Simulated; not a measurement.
## Quadrupolar parameters in FeBiO3 under strain

The cell is a COD entry, relaxed with PBE at fixed cell and then changed (z compressed by 3 %, ions relaxed).

```cif
data_structure
_symmetry_space_group_name_H-M 'P 1'
_symmetry_Int_Tables_number 1
_cell_length_a 5.5223
_cell_length_b 5.5223
_cell_length_c 5.5223
_cell_angle_alpha 60.689
_cell_angle_beta 60.689
_cell_angle_gamma 60.689
_cell_volume 120.93
loop_
_atom_site_label
_atom_site_type_symbol
_atom_site_fract_x
_atom_site_fract_y
_atom_site_fract_z
_atom_site_occupancy
Fe1 Fe 0.78402 0.78402 0.78402 1
Fe2 Fe 0.28402 0.28402 0.28402 1
Bi3 Bi 0.00827 0.00827 0.00827 1
Bi4 Bi 0.50827 0.50827 0.50827 1
O5 O 0.05681 0.46996 0.60505 1
O6 O 0.46996 0.60505 0.05681 1
O7 O 0.60505 0.05681 0.46996 1
O8 O 0.10505 0.96996 0.55681 1
O9 O 0.55681 0.10505 0.96996 1
O10 O 0.96996 0.55681 0.10505 1
```

Atoms are numbered from 1 in the order listed; like atoms form one site, named after its first atom.

All values are calculated (DFT, PBE, plane waves and PAW, scalar-relativistic, collinear spin, 420 eV cutoff, Γ-centred 8×8×8 k-points, Fermi–Dirac smearing 0.05 eV), not measured. Start moments as typed (μB): 5 on each Fe, none on the rest. The program fits them to the shells of the files, so those used differ somewhat.

V_zz is the principal component of the electric field gradient with the largest magnitude, η = (V_xx − V_yy)/V_zz and C_Q = eQV_zz/h.

²⁰⁹Bi: I = 9/2, Q = -516.0 mb; O-17: I = 5/2, Q = -25.58 mb. Q values from Pyykkö, Mol. Phys. 116, 1328 (2018).

Problem. Give the quadrupolar parameters of the distinct sites.

Solution. 

```
site  atoms (order as listed)                                                         first shell  V_zz (10²¹ V/m²)     η  C_Q (MHz)
  Fe                     1, 2                                                  6 O at 1.98–2.03 Å             -1.17  0.00          –
  Bi                     3, 4                                                  6 O at 2.38–2.46 Å             -8.87  0.00        111
   O        5, 6, 7, 8, 9, 10  2 Fe at 1.98–2.03 Å, 2 Bi at 2.38–2.46 Å; also 2 Bi at 3.20–3.22 Å              4.01  0.85      -2.48
```

An axis of threefold or higher order runs through Fe and Bi, so V_zz lies along it and η is zero.

Fe has no stable isotope with a ground-state quadrupole moment in the table, so no C_Q is given.

With no gap above 0.1 eV, as in a metal, the gradients can converge slowly in k. Spin–orbit coupling is left out, which by the program's warning shifts gradients at and beside heavy atoms such as Bi by some per cent, and by up to a factor of two. Semilocal functionals can leave a metal where correlation in the d or f shell opens a gap in the real compound, and that would change the values at and beside Fe. With these PAW files V_zz is typically within 2 to 3 % of all-electron values, but misses above 10 % occur on Fe. Measured BiFeO3 orders antiferromagnetically, but in this run all moments are parallel, as the start or the cell imposes: fields and spin densities carried over to other atoms belong to this order alone, and gaps, moments and gradients can differ too.

Run time: the run behind this (10 atoms in its input) took 3.1 min of wall time on 4 threads of Intel Xeon Platinum 8488C (Sapphire Rapids), with a peak memory of 1.3 GiB. Launch command: `dft run input.yaml --threads 4 --pin off --max-ram 8192MiB --backend cpu --events-out ev --progress --plain --runs-dir out`. The host was shared, and the program was a development build.
